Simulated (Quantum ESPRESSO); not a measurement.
# TaW: equation of state with LDA

The system is TaW.

```
W Ta
1.0
     1.61413   -2.30703    0.00000
     1.61413    2.30703    0.00000
     0.00000    0.00000    4.52140
W Ta
1 1
Cartesian
  1.6141 0.0000 2.2607
  0.0000 0.0000 0.0000
```

The cell comes from a database or a generator and needn't be the stable form of this composition.

```
Program                     : Quantum ESPRESSO 7.5
Task                        : equation of state
Functional                  : LDA
Potentials or basis         : GBRV 1.5 LDA
Cutoff                      : 762 eV
Density cutoff              : 6095 eV
k mesh                      : 10 × 10 × 6
Occupations                 : fermi-dirac, width 0.05 eV
Spin                        : no spin polarisation
Form of the LDA correlation : PZ81
Mixing beta                 : 0.5
Most SCF iterations         : 120
SCF threshold               : 4e-10 Ry
```

```json
{
 "Equilibrium volume": "16.18 Å³/atom",
 "Bulk modulus at fixed shape and positions": "277 GPa",
 "Pressure derivative of the bulk modulus": "4.1"
}
```

Energy against volume, from the lowest point:
| volume (Å³/atom) | energy (meV/atom) |
| --- | --- |
| 15.827 | 6.89 |
| 16.163 | 0.00 |
| 16.500 | 5.25 |
| 16.837 | 21.47 |
| 17.174 | 47.60 |
| 17.510 | 82.59 |
| 17.847 | 125.55 |

All runs of the series together: 8.1 min on 2 threads of Intel(R) Xeon(R) Processor @ 2.50GHz (Skylake/Cascade Lake), with other jobs on the host.

Caveat: the cell was scaled at fixed shape and fractional positions, which overstates the stiffness of a crystal with free parameters, most of all of layers and chains. Spin-orbit coupling is left out, which matters for the levels of Ta, W.
